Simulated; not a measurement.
# AlN (P6_3mc): phonon calculation by finite displacements, by script

How does AlN (P6_3mc) vibrate, and is it dynamically stable? The task is a phonon calculation by finite displacements, for AlN (P6_3mc).

The COD entry's cell or inner coordinates are ideal or old and differ from later refinements, so a difference from it is no clean test against experiment.

Program: an electronic-structure code through its Python package. Level of theory: DFT PBE, plane waves, PAW. These are calculated values, not measurements.

**What was measured.**

From “Self-assembly of well-separated AlN nanowires directly on sputtered metallic TiN films”, 2019, arxiv:1910.07391, for a bulk crystal of AlN at 10 K: band gap 6.034 eV (an exciton energy, a little under the gap).

The results are compared with them further down.

**1. Starting point**

The structure is hexagonal, space group P6_3mc (No. 186). Conventional cell: a = 3.113 Å, b = 3.113 Å, c = 4.981 Å, α = 90.00°, β = 90.00°, γ = 120.00°. Around Al (site symmetry 3m) lie 4 N at 1.89 Å. N (site symmetry 3m) has 4 Al at 1.89 Å as nearest neighbours.

No structure file is read: the coordinates are typed or built in the script.

**2. The script**

The input, aln_phonons.py:

```python
"""Lattice dynamics of AlN in a supercell."""

from pathlib import Path
import logging
import sys
import warnings

import dft as az
from ase import Atoms
import numpy as np

logging.basicConfig(stream=sys.stdout, format="%(levelname)s %(message)s")
logger = logging.getLogger("calc")
logger.setLevel(logging.INFO)

warnings.simplefilter("ignore", az.DeckWarning)

atoms = Atoms(
    ["Al", "Al", "N", "N"],
    scaled_positions=[
        [1 / 3, 2 / 3, 0.0],
        [2 / 3, 1 / 3, 0.5],
        [1 / 3, 2 / 3, 0.38],
        [2 / 3, 1 / 3, 0.88],
    ],
    cell=[
        [3.113, 0.0, 0.0],
        [-1.5565, 2.695937, 0.0],
        [0.0, 0.0, 4.981],
    ],
    pbc=True,
)
xtal = az.Crystal.from_ase(atoms)

# the cell itself: zone-centre modes alone
base = (
    xtal.calculation()
    .functional("pbe")
    .basis(21 * az.Ha)
    .occupations(az.OccupationsMethod.FIXED)
    .scf(tolerance=1e-07)
    .kpoints(7, 7, 4)
    .phonons("fd", supercell=1, amplitude=0.015)
)
outcome = base.run(runs_dir="out")
folder = Path(outcome.output_folder) / "results"
ph = outcome.phonons

for mode, w in enumerate(ph.gamma_omega_inv_cm, start=1):
    logger.info(f"Gamma mode {mode:2d}: {w:8.1f} 1/cm  {w / 33.35641:7.3f} THz")
logger.info(f"{ph.n_members} displaced supercells, sum-rule residual {ph.asr_residual_pre_ev_ang2:.1e} eV/A^2")
optical = np.sort(ph.gamma_omega_inv_cm)
print("imaginary modes at Gamma:", int((optical < -10).sum()), "- highest mode", round(float(optical[-1]), 1), "1/cm")
```

**3. Running it**

The run is started by

```sh
$ python aln_phonons.py
```

The program printed:

```text
INFO Gamma mode  1:      0.0 1/cm    0.000 THz
INFO Gamma mode  2:      0.0 1/cm    0.000 THz
INFO Gamma mode  3:      0.0 1/cm    0.000 THz
INFO Gamma mode  4:    234.4 1/cm    7.028 THz
INFO Gamma mode  5:    234.4 1/cm    7.028 THz
INFO Gamma mode  6:    552.2 1/cm   16.556 THz
INFO Gamma mode  7:    626.2 1/cm   18.774 THz
INFO Gamma mode  8:    648.0 1/cm   19.426 THz
INFO Gamma mode  9:    648.0 1/cm   19.426 THz
INFO Gamma mode 10:    658.2 1/cm   19.732 THz
INFO Gamma mode 11:    658.2 1/cm   19.732 THz
INFO Gamma mode 12:    729.3 1/cm   21.863 THz
INFO 4 displaced supercells, sum-rule residual 5.7e-03 eV/A^2
imaginary modes at Gamma: 0 - highest mode 729.3 1/cm
```

Run time: 15 s. Hardware: 1 thread of Arm Neoverse V2, shared host; peak memory 0.43 GiB.

Lines on the test bed's own set-up are left out of the output.

**4. The run's own record**

From the engine's report, whether the script printed it or not:

```
                                                                  item        value
                                                     SCF cycles in all           32
                                                       k-points solved           24
                                                           plane waves         1279
                                                                 bands           12
                                                     valence electrons           16
                                                      free energy (eV)  -1848.50754
                                                      Fermi level (eV)        7.119
lowest empty less highest filled level on the mesh, by band count (eV)        4.214
```

**5. Phonon frequencies**

Frequencies in cm⁻¹ (negative: imaginary):

| q | frequencies |
| --- | --- |
| 0.000 0.000 0.000 | 0 0 0 234 234 552 626 648 648 658 658 729 |

**6. Summary of results**

| quantity | value |
| --- | --- |
| free energy | -1848.5075 eV (-462.1269 eV/atom) |
| gap on the mesh | 4.21 eV |
| largest force | 0.130 eV/Å |
| highest frequency | 729 cm⁻¹ |
| imaginary modes at these points | none |

In words: The long-range field of a polar crystal is left out, so longitudinal optical modes near Γ lie too low. All modes computed here are real. Only Γ is listed, so instabilities elsewhere in the zone are not shown. The highest lies at 729 cm⁻¹ (21.9 THz). On the mesh the gap is 4.21 eV; the true edges may lie between its points. Measured gap of AlN: 6.034 eV (an exciton energy, a little under the gap; 10 K; quoted in “Self-assembly of well-separated AlN nanowires directly on sputtered metallic TiN films”, 2019, arxiv:1910.07391). This calculation gives 4.21 eV (-30.2 %). 2 values of this kind are on record (6.034 to 6.0343 eV); this one was drawn at random. Semilocal functionals underestimate gaps, which is the main cause of such a shortfall; excitons and temperature, left out, lower measured gaps and so can't explain it. Forces reach 0.13 eV/Å, so the atoms aren't at rest. What to keep in mind:
- The cell isn't relaxed first, so the values belong to this volume.
- Of the deposited cell: the entry's cell lengths or inner coordinates differ somewhat from later room-temperature determinations.
- No non-analytic term is added, so at the zone centre the longitudinal optical modes of a polar crystal aren't split off.
- The structure is taken as given and the supercell is small; imaginary modes can come from an unrelaxed or unstable start.
